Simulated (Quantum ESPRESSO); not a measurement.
The system is CuPd.

```xyz
2
Lattice="1.3546 0.7821 4.2190 -1.3546 0.7821 4.2190 0.0000 -1.5641 4.2190" Properties=species:S:1:pos:R:3 pbc="T T T"
Pd    0.0000    0.0000    6.3284
Cu    0.0000    0.0000    0.0000
```

The cell comes from a database or a generator and needn't be the stable form of this composition.

* Program: Quantum ESPRESSO 7.5
* Task: single point
* Functional: PBEsol
* Potentials or basis: GBRV 1.5 PBEsol
* Cutoff: 762 eV
* Density cutoff: 6095 eV
* k mesh: 11 × 11 × 11
* Occupations: fermi-dirac, width 0.05 eV
* Spin: no spin polarisation

On this cell: pressure -3.6 GPa; largest force under 0.003 eV/Å; band gap on the k mesh none (metal or under the smearing width).

The same run follows on a disturbed copy (atoms moved at random, drawn with an rms of 0.05 Å):

```
Pd Cu
1.0
     1.35458    0.78207    4.21895
    -1.35458    0.78207    4.21895
     0.00000   -1.56413    4.21895
Pd Cu
1 1
Direct
  0.48155 0.52129 0.49373
  0.01085 0.99249 0.99344
```

Problem. What changes?

Solution. The energy (extrapolated to zero smearing) moves by +3.1 meV/atom; pressure -3.5 GPa; largest force 0.155 eV/Å; band gap on the k mesh none (metal or under the smearing width).

Forces in eV/Å, atoms in the order of the input:
```
Pd   0.155  0.002  0.008
Cu  -0.155 -0.002 -0.008
```

Stress tensor (GPa, compression positive):
```
-3.87  0.00  0.00
 0.00 -3.83 -0.19
 0.00 -0.19 -2.70
```

Cost: of two timed runs behind this (PBEsol single point; inputs of 2 atoms), the shorter needed 2.2 min of wall time and the longer 9.5 min, on 2 MPI ranks of Arm Neoverse V1. Launch command of the longer: `OMP_NUM_THREADS=1 mpirun -n 2 pw.x -nk 2 -in pw.in > pw.out`. The hosts were shared, so the times are rough.
